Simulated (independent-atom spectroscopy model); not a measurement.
**Na₃YCl₆: microprobe k-ratios**

Material: Na₃YCl₆, density 2.476 g/cm³ (from a DFT-relaxed cell). Simulated microprobe data: single-scattering Monte Carlo (8000 tracks, Dirac elastic cross sections, Joy-Luo stopping), k-ratios against notional pure-element standards, absorption on the way out, no fluorescence or Coster-Kronig feeding. H to Be give no line.

Input settings:

```yaml
task: "epma"
elements: ["Na", "Y", "Cl"]
counts: [3, 1, 6]
density: 2.476   # g/cm^3
beam_energy: 25.0   # keV
take_off_angle: 40   # deg
```

Beam 25 keV at normal incidence, take-off angle 40°.

| line | mass share (%) | k-ratio | k / mass fraction | escaping fraction | mean depth (nm) |
| --- | --- | --- | --- | --- | --- |
| Na Kα | 18.6 | 0.0859 | 0.46 | 0.28 | 1900 |
| Y Lα | 24.0 | 0.212 | 0.88 | 0.61 | 1800 |
| Cl Kα | 57.4 | 0.411 | 0.72 | 0.61 | 1700 |

Run: 1.1 s of CPU time on 1 thread of Intel(R) Xeon(R) Processor @ 2.60GHz (shared host), peak memory 0.87 GiB. The time includes the standards where they had not yet been cached.
